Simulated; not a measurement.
**SiC: from supercell energies to defect levels (Cr on the Si site)**

Method: DFT PBE, scalar-relativistic, plane waves, PAW. Run with 420 eV cutoff, 2×2×2 k-mesh, shifted by half a step, Gaussian smearing of 0.01 eV, collinear spin.

Host crystal, relaxed:

```yaml
crystal:
  lattice:
    - [0.00000, 2.18986, 2.18986]
    - [2.18986, 0.00000, 2.18986]
    - [2.18986, 2.18986, 0.00000]
  atoms:
    - { symbol: Si, position: [0.25000, 0.25000, 0.25000] }
    - { symbol: C, position: [0.00000, 0.00000, 0.00000] }
```

The Cr on the Si site was set at (0.250, 0.250, 0.250) of the host cell, in a supercell of 32 sites (336 Å³), relaxed at fixed cell in each charge q. The host's Kohn–Sham gap is 1.37 eV and its static dielectric constant 10.4 (mean). For each charge: the supercell's free energy over the neutral one with q electrons exchanged at the valence band top, F(q) − F(0) + qE_v; the image-charge term; and the term that aligns the potential far from the defect with the host's.

| q | F(q) − F(0) + qE_v (eV) | image charge (eV) | alignment (eV) |
| --- | --- | --- | --- |
| +1 | -0.686 | 0.288 | 0.163 |
| 0 | 0.000 | 0.000 | 0.000 |
| -1 | 1.977 | 0.288 | -0.270 |

Task: Add the terms and find the levels between neighbouring charges, ε(q/q′) = [A(q′) − A(q)]/(q − q′), with and without the two corrections.

Result: A(q): -0.235 eV for +1, 0.000 eV for 0, 1.995 eV for -1.
```csv
level,corrected (eV over E_v),uncorrected (eV)
(+1/0),0.23,0.69
(0/-1),1.99,1.98
```

As a check, a point charge in a simple cubic cell of this volume has q²αe²/(2εL) = 0.283 q² eV (e² = 14.40 eV Å, α = 2.837, L = 6.95 Å); the shape of the real cell can change it somewhat. The term grows as q², so it pushes donor levels down and acceptor levels up. The program doubts the alignment for q = +1, -1, so levels beside it are uncertain by about that term.

Task: Which of these charges is lowest with the Fermi level at the valence band top, at mid-gap and at the conduction band bottom?

Result: The line A(q) + qE_F that lies lowest gives the charge: +1 at E_F = 0.00 eV, 0 at E_F = 0.69 eV, 0 at E_F = 1.37 eV. (0/-1) falls outside this Kohn–Sham gap, so the change of charge isn't reached within it; the real gap is usually wider and may hold a localised level, while a level that comes from a carrier in the host's bands only marks the band edge and moves with it. In charge +1, -1 the cell has partly filled levels, from a carrier spread over the host's bands, a defect level that the small cell broadens into a band, or a degenerate defect level that the symmetric start can't split, so the levels beside it are doubtful. In charge -1 the extra carrier may sit in the host's bands, sampled away from their edge; a term of -0.61 eV would put the level beside it at that edge (it also undoes corrections that don't apply to a spread carrier) and isn't included above. Charges beyond those computed could lie lower near the band edges.

Task: The neutral defect forms at 2.49 eV with atoms taken from and returned to the elements. What are the formation energies at those three Fermi levels, and what share of sites would hold the defect at 1200 K with E_F at mid-gap, if the host still stood at that temperature?

Result: E_f = E_f(0) + A(q) + qE_F = 2.25, 2.49, 2.49 eV. In the dilute limit the share is exp(−E_f/k_BT) = exp(−2.486/0.1034) = 3.6×10⁻¹¹, leaving out degeneracy and vibrational entropy. Both elements stand at their elemental potentials, a limit that the host or competing compounds often put out of reach. The small cell and the narrow Kohn–Sham gap leave errors of tenths of an eV or more, which change the share by orders of magnitude.

Timing: 7 of the runs behind this (inputs of 2 to 32 atoms) took 1.4 s to 1.7 min of wall time each (median 17 s), on 1 to 4 threads of Arm Neoverse N1 or Arm Neoverse V1 (where recorded). Of these: PBE single point, 2.5 s on 4 threads; PBE relaxation (3 runs), 56 s to 1.7 min each on 4 threads. Launch command of the longest: `dft run input.yaml --threads 4 --pin off --max-ram 6144MiB --backend cpu --events-out ev --progress --plain --runs-dir out`. This isn't a like-for-like benchmark. Some machines were shared with other jobs. The program was a development build.
